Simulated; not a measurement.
Space group Fd-3m:1 (No. 227). a = 6.160 Å, b = 6.160 Å, c = 6.160 Å, α = 90.00°, β = 90.00°, γ = 90.00°
```csv
atom,site,symmetry,x,y,z
Li,8b,-43m,0.0000,0.0000,0.5000
Zn,8a,-43m,0.5000,0.0000,0.5000
```

Equation of state of this LiZn structure (not necessarily the ground state), with shape and atoms relaxed at each volume where symmetry leaves them free. It has no gap at any of these volumes. Computed with DFT PBE, scalar-relativistic, plane waves, PAW.

Cutoff 420 eV; k points 12×12×12 on the computed 4-atom cell (Γ-centred); Gaussian smearing, width 0.10 eV; no spin polarisation.

```csv
V (Å³/atom),E − E(largest V) (meV/atom),P (GPa)
12.858,19.21,7.21
13.296,2.68,4.94
13.734,-8.14,3.02
14.172,-14.11,1.40
14.611,-15.98,0.02
15.049,-14.39,-1.14
15.487,-9.86,-2.13
16.072,0.00,-3.23
```

Question: Fit a third-order Birch–Murnaghan equation to E(V).

Answer: V0 = 14.62 Å³/atom, B0 = 42 GPa, B0' = 4.5.

Cost: 8 runs of about 0.89 core-minutes in all, on AMD EPYC 7R43 (Zen 3) (shared hosts).